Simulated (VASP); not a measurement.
# Ag2O (P-3m1) in VASP: electric field gradients with PBE

Aim: the electric field gradients of Ag2O with PBE.

Everything below comes from runs of VASP 6.6.1. Logs are shortened: lines on timing, memory, paths and dates and some standing lists are left out, and cuts for length are marked.

## 1. The structure

Symmetry: P-3m1, No. 164, trigonal system. The conventional cell has a = 3.072 Å, b = 3.072 Å, c = 4.941 Å, α = 90.00°, β = 90.00°, γ = 120.00°. Around Ag (site symmetry 3m) lie 3 O at 2.16 Å. O (site symmetry -3m) is surrounded by 6 Ag at 2.16 Å.

## 2. Electric field gradients, PBE

INCAR

```
SYSTEM = Ag2O
PREC = Accurate
ENCUT = 520
EDIFF = 1E-8
ISMEAR = -1
SIGMA = 0.02
LREAL = .FALSE.
LASPH = .TRUE.
NELM = 100
ALGO = Fast
ISIF = 2
LWAVE = .FALSE.
LCHARG = .FALSE.
GGA = PE
LEFG = .TRUE.
NBANDS = 21
```

KPOINTS

```
regular mesh
0
G
  10 10 6
  0 0 0
```

POSCAR

```
Ag2O
1.0
    3.0719999825      0.0000000000      0.0000000000
   -1.5359999912      2.6604300253      0.0000000000
    0.0000000000      0.0000000000      4.9410000000
Ag O
2 1
Direct
    0.3333333333      0.6666666667      0.2500000000
    0.6666666667      0.3333333333      0.7500000000
    0.0000000000      0.0000000000      0.0000000000
```

Potentials or basis: VASP PAW PBE potentials, release 64 (Ag, O).

On the command line:

```sh
$ cat potpaw_PBE.64/Ag/POTCAR potpaw_PBE.64/O/POTCAR > POTCAR
$ mpirun -np 1 vasp_std > vasp.out
```

OUTCAR:

```text
SYSTEM = Ag2O
   PREC = Accurate
   ENCUT = 520
   EDIFF = 1E-8
   ISMEAR = -1
   LREAL = .FALSE.
   LASPH = .TRUE.
   NELM = 100
   ISIF = 2
   GGA = PE

 ion  position               nearest neighbor table
   1  0.333  0.667  0.250-   3 2.16   3 2.16   3 2.16   2 3.04   2 3.04   2 3.04   2 3.04   2 3.04
                             2 3.04
   2  0.667  0.333  0.750-   3 2.16   3 2.16   3 2.16   1 3.04   1 3.04   1 3.04   1 3.04   1 3.04
                             1 3.04
   3  0.000  0.000  0.000-   1 2.16   2 2.16   2 2.16   1 2.16   2 2.16   1 2.16

  LATTYP: Found a hexagonal cell.
 ALAT       =     3.0719999825
 C/A-ratio  =     1.6083984467

  Lattice vectors:

 A1 = (   3.0719999825,   0.0000000000,   0.0000000000)
 A2 = (  -1.5359999912,   2.6604300253,   0.0000000000)
 A3 = (   0.0000000000,   0.0000000000,   4.9410000000)

Analysis of symmetry for initial positions (statically):
=====================================================================
 Subroutine PRICEL returns:
 Original cell was already a primitive cell.

 Routine SETGRP: Setting up the symmetry group for a
 hexagonal supercell.

 Subroutine GETGRP returns: Found 12 space group operations
 (whereof 12 operations were pure point group operations)
 out of a pool of 24 trial point group operations.

The static configuration has the point symmetry D_3d.

Analysis of symmetry for dynamics (positions and initial velocities):
=====================================================================
 Subroutine PRICEL returns:
 Original cell was already a primitive cell.

 Routine SETGRP: Setting up the symmetry group for a
 hexagonal supercell.

 Subroutine GETGRP returns: Found 12 space group operations
 (whereof 12 operations were pure point group operations)
 out of a pool of 24 trial point group operations.

The dynamic configuration has the point symmetry D_3d.

 Subroutine INISYM returns: Found 12 space group operations
 (whereof 12 operations are pure point group operations),
 and found     1 'primitive' translations

----------------------------------------------------------------------------------------

                                     Primitive cell

  volume of cell :      40.3820

  direct lattice vectors                    reciprocal lattice vectors
     3.071999982  0.000000000  0.000000000     0.325520835  0.187939542  0.000000000
    -1.535999991  2.660430025  0.000000000     0.000000000  0.375879084  0.000000000
     0.000000000  0.000000000  4.941000000     0.000000000  0.000000000  0.202388181

  length of vectors
     3.071999982  3.071999983  4.941000000     0.375879084  0.375879084  0.202388181

  position of ions in fractional coordinates (direct lattice)
     0.333333333  0.666666667  0.250000000
     0.666666667  0.333333333  0.750000000
     0.000000000  0.000000000  0.000000000

  ion indices of the primitive-cell ions
   primitive index   ion index
                 1           1
                 2           2
                 3           3

----------------------------------------------------------------------------------------

 KPOINTS: regular mesh

Automatic generation of k-mesh.
 Grid dimensions read from file:
 generate k-points for:   10   10    6

 Generating k-lattice:

  Cartesian coordinates                     Fractional coordinates (reciprocal lattice)
     0.032552084  0.018793954  0.000000000     0.100000000  0.000000000  0.000000000
     0.000000000  0.037587908  0.000000000     0.000000000  0.100000000  0.000000000
     0.000000000  0.000000000  0.033731363     0.000000000  0.000000000  0.166666667

  Length of vectors
     0.037587908  0.037587908  0.033731363

  Shift w.r.t. Gamma in fractional coordinates (k-lattice)
     0.000000000  0.000000000  0.000000000

 Subroutine IBZKPT returns following result:
 ===========================================

 Found     72 irreducible k-points:

 Following reciprocal coordinates:
            Coordinates               Weight
  0.000000  0.000000  0.000000      1.000000
  0.100000 -0.000000  0.000000      6.000000
  0.200000 -0.000000  0.000000      6.000000
  0.300000  0.000000  0.000000      6.000000
  0.400000  0.000000  0.000000      6.000000
  0.500000 -0.000000  0.000000      3.000000
[... 16 lines left out ...]
  0.000000  0.400000  0.166667      6.000000
  0.500000 -0.000000  0.166667      6.000000
 [... further k-points ...]
   k-points           NKPTS =     72   k-points in BZ     NKDIM =     72   number of bands    NBANDS=     21
   number of dos      NEDOS =    301   number of ions     NIONS =      3
   total plane-waves  NPLWV =  23040
   dimension x,y,z NGX =    24 NGY =   24 NGZ =   40
   dimension x,y,z NGXF=    48 NGYF=   48 NGZF=   80
   ions per type =               2   1
   NGX,Y,Z   is equivalent  to a cutoff of  12.99, 12.99, 13.46 a.u.
   NGXF,Y,Z  is equivalent  to a cutoff of  25.98, 25.98, 26.92 a.u.
 SYSTEM =  Ag2O
   PREC   = accura    normal or accurate (medium, high low for compatibility)
   ISTART =      0    job   : 0-new  1-cont  2-samecut
   ICHARG =      2    charge: 1-file 2-atom 10-const
   ISPIN  =      1    spin polarized calculation?
   LNONCOLLINEAR =      F non collinear calculations
   LSORBIT =      F    spin-orbit coupling
   LASPH  =      T    aspherical Exc in radial PAW
   ENCUT  =  520.0 eV  38.22 Ry    6.18 a.u.   5.71  5.71  9.19*2*pi/ulx,y,z
   NELM   =    100;   NELMIN=  2; NELMDL= -5     # of ELM steps
   EDIFF  = 0.1E-07   stopping-criterion for ELM
   LREAL  =      F    real-space projection
   EDIFFG = 0.1E-06   stopping-criterion for IOM
   NSW    =      0    number of steps for IOM
   IBRION =     -1    ionic relax: 0-MD 1-quasi-New 2-CG
   NFREE  =      0    steps in history (QN), initial steepest desc. (CG)
   ISIF   =      2    stress and relaxation
   ISYM   =      2    0-nonsym 1-usesym 2-fastsym
   POTIM  = 0.5000    time-step for ionic-motion
   TEBEG  =    0.0;   TEEND  =   0.0 temperature during run
   PSTRESS=    0.0 pullay stress
   NELECT =      28.0000    total number of electrons
   NUPDOWN=      -1.0000    fix difference up-down
   EMIN   =  10.00;   EMAX   =-10.00  energy-range for DOS
   EFERMI =   0.00;   METHOD = LEGACY
   ISMEAR =    -1;   SIGMA  =   0.02  broadening in eV -4-tet -1-fermi 0-gaus
   EFERMI_NEDOS =   21; number of points for ismear=-14 and -15
   IALGO  =     68    algorithm
   IMIX   =      4    mixing-type and parameters
     AMIX     =   0.40;   BMIX     =  1.00
     AMIX_MAG =   1.60;   BMIX_MAG =  1.00
  volume/ion in A,a.u.               =      13.46        90.84
  Fermi-wavevector in a.u.,A,eV,Ry     =   1.448988  2.738191 28.566344  2.099567
  Thomas-Fermi vector in A             =   2.566766
   LORBIT       =      0    0 simple, 1 ext, 2 COOP (PROOUT), +10 PAW based schemes
   GGA     = PE    functional components
   LHFCALC =     F    Hartree Fock is set to
   AEXX    =    0.0000 exact exchange contribution
   IVDW    =     0    specifies the selected vdW correction
   LEPSILON=     F    determine dielectric tensor
   LRPA    =     F    only Hartree local field effects (RPA)
 non-spin polarized calculation
 RMM-DIIS sequential band-by-band and
  energy-cutoff  :      520.00
  volume of cell :       40.38
 maximum number of plane-waves:      1106
 NGX is ok and might be reduce to    24
   NGX = 11   NGY = 11   NGZ = 19

 number of electron      28.0000013 magnetization

 Free energy of the ion-electron system (eV)
  ---------------------------------------------------
  ext. energy  EPLUGINS =         0.00000000
  ---------------------------------------------------
  free energy    TOTEN  =        -9.49794868 eV

  energy without entropy =       -9.49658052  energy(sigma->0) =       -9.49726460

 E-fermi :   7.4754     XC(G=0): -12.2070

 val. band max:        7.4680624858   @ k =   0.0000   0.0000   0.3333
 cond. band min:       7.5296105523   @ k =   0.2000  -0.0000   0.5000
 fundamental gap:      0.0615480665
 Fermi energy:         7.4753670919

 k-point     1 :       0.0000    0.0000    0.0000
  band No.  band energies     occupation
      1     -11.4986      2.00000
      2       0.5115      2.00000
      3       1.7864      2.00000
      4       1.7864      2.00000
      5       3.4562      2.00000
      6       3.5262      2.00000
[... 13 lines left out ...]
     20      24.4355      0.00000
     21      24.7727      0.00000
[... 529 lines left out ...]
 k-point    24 :       0.5000   -0.0000    0.1667
  band No.  band energies     occupation
      1     -11.0191      2.00000
      2       0.3641      2.00000
      3       1.2575      2.00000
      4       1.5533      2.00000
      5       2.4800      2.00000
      6       3.5455      2.00000
[... 13 lines left out ...]
     20      20.0754      0.00000
     21      20.6265      0.00000

 [... further k-points ...]
[... 5 lines left out ...]
  --------------------------------------------------------------------------------------
  -------------------------------------------------------------------------------------
  Total        6.2498144      6.2498144      5.8300021      0.0000000     -0.0000000     -0.0000000
  in kB      247.9646669    247.9646669    231.3083932      0.0000000     -0.0000000     -0.0000000
  external PRESSURE =     242.4125757 kB  Pullay stress =       0.0000000 kB

 VOLUME and BASIS-vectors are now :
 -----------------------------------------------------------------------------
  energy-cutoff  :      520.00
  volume of cell :       40.38
      direct lattice vectors                 reciprocal lattice vectors
     3.071999982  0.000000000  0.000000000     0.325520835  0.187939542  0.000000000
    -1.535999991  2.660430025  0.000000000     0.000000000  0.375879084  0.000000000
     0.000000000  0.000000000  4.941000000     0.000000000  0.000000000  0.202388181

 POSITION                                       TOTAL-FORCE (eV/Angst)
 -----------------------------------------------------------------------------------
     -0.00000      1.77362      1.23525         0.000000     -0.000000      3.449829
      1.53600      0.88681      3.70575        -0.000000      0.000000     -3.449829
      0.00000      0.00000      0.00000         0.000000      0.000000      0.000000
 -----------------------------------------------------------------------------------
    total drift:                               -0.000000      0.000000     -0.000000

  FREE ENERGIE OF THE ION-ELECTRON SYSTEM (eV)
  ---------------------------------------------------
  free  energy   TOTEN  =        -9.4979486771 eV

  energy  without entropy=       -9.4965805249  energy(sigma->0) =       -9.49726460

 Electric field gradients (V/A^2)
---------------------------------------------------------------------
 ion       V_xx      V_yy      V_zz      V_xy      V_xz      V_yz
---------------------------------------------------------------------
   1      -6.978    -6.977    13.954     0.001    -0.000     0.000
   2      -6.978    -6.977    13.954     0.001    -0.000     0.000
   3      -4.599    -4.596     9.194     0.002    -0.000     0.000
---------------------------------------------------------------------

 Electric field gradients after diagonalization (V/A^2)
 (convention: |V_zz| > |V_xx| > |V_yy|)
----------------------------------------------------------------------
 ion       V_xx      V_yy      V_zz     asymmetry (V_yy - V_xx)/ V_zz
----------------------------------------------------------------------
   1      -6.978    -6.976    13.954       0.000
   2      -6.978    -6.976    13.954       0.000
   3      -4.600    -4.594     9.194       0.001
----------------------------------------------------------------------

           NMR quadrupolar parameters

 Cq : quadrupolar parameter    Cq=e*Q*V_zz/h
 eta: asymmetry parameters     (V_yy - V_xx)/ V_zz
 Q  : nuclear electric quadrupole moment in mb (millibarn)
----------------------------------------------------------------------
 ion       Cq(MHz)       eta       Q (mb)
----------------------------------------------------------------------
   1       0.034       0.000       1.000
   2       0.034       0.000       1.000
   3       0.022       0.001       1.000
----------------------------------------------------------------------
```

Run time: 41 s. Hardware: 1 thread of AMD EPYC 9R45 (Zen 5), shared host; peak memory 0.16 GiB.

What came out:

| Quantity | Value |
| --- | --- |
| Free energy | -9.4979 eV |
| Pressure | 24.2 GPa |
| Largest force | 3.450 eV/Å |
| Band gap on the k mesh | none (metal or under the smearing width) |

Forces in eV/Å, atoms in the order of the input:
```
Ag   0.000  0.000  3.450
Ag   0.000  0.000 -3.450
O    0.000  0.000  0.000
```

Levels at points of the mesh, in eV from the Fermi level:
```
           k point  band 11  band 12  band 13  band 14  band 15  band 16  band 17  band 18
(0.00, 0.00, 0.00)    -3.09    -3.09    -1.94     0.27     0.27     4.86     6.33    15.40
(0.50, 0.00, 0.00)    -2.38    -1.98    -1.42    -0.60     3.02     3.98     7.80     9.81
(0.00, 0.00, 0.50)    -2.94    -2.94    -0.44    -0.11    -0.11     1.28    11.24    13.20
(0.50, 0.00, 0.50)    -2.52    -2.42    -1.63     0.09     2.69     5.30     6.34     8.58
```

Electric field gradients, principal values (V/Å²):
```tsv
atom	Vxx	Vyy	Vzz
1 Ag	-6.976	-6.978	13.954
2 Ag	-6.976	-6.978	13.954
3 O	-4.594	-4.600	9.194
```

Caveat: so large a pressure means that the cell lies far from this level's equilibrium, or that cutoff or potentials fall short; the cell's inner coordinates are idealised or old, which leaves forces on the atoms.
